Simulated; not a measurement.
Input and command of a plane-wave DFT calculation:

```yaml
crystal:
  lattice:
    - [4.2504490604, -0.1004132166, 0.1632026649]
    - [-0.1004132166, 4.547200509, -0.1585596819]
    - [0.2303048912, -0.2237529045, 5.6633471064]
  atoms:
    - { symbol: In, position: [0.0104104811, -0.0046076919, 0.5013872404] }
    - { symbol: Ga, position: [0.4993834935, 0.5109054402, 0.0076414913] }
    - { symbol: As, position: [0.5011198041, -0.0003318531, 0.7590266569] }
    - { symbol: As, position: [-0.0109137787, 0.4940341048, 0.2319446114] }
basis:
  ecutwfc: 500
kpoints:
  mp_grid: { grid: [8, 8, 6] }
hamiltonian:
  xc: r2scan
scf:
  occupations: { method: gaussian, width: 0.03 }
output:
  forces: true
  stress: true
  eigenvalues: true
```

```bash
dft run input.yaml --threads 1 --pin off --max-ram 2560MiB --backend cpu --events-out ev --progress --plain --runs-dir out
```

Processor: Arm Neoverse V1, 1 thread, on a host shared with other jobs.

Q: How long does it run, and how much memory does it take?

A: About 2.6 min on 1 thread of Arm Neoverse V1 (shared host), peak memory 0.99 GiB. It solves 34 bands at 196 k points (the mesh reduced by symmetry) with about 2777 plane waves, in 7 SCF iterations.
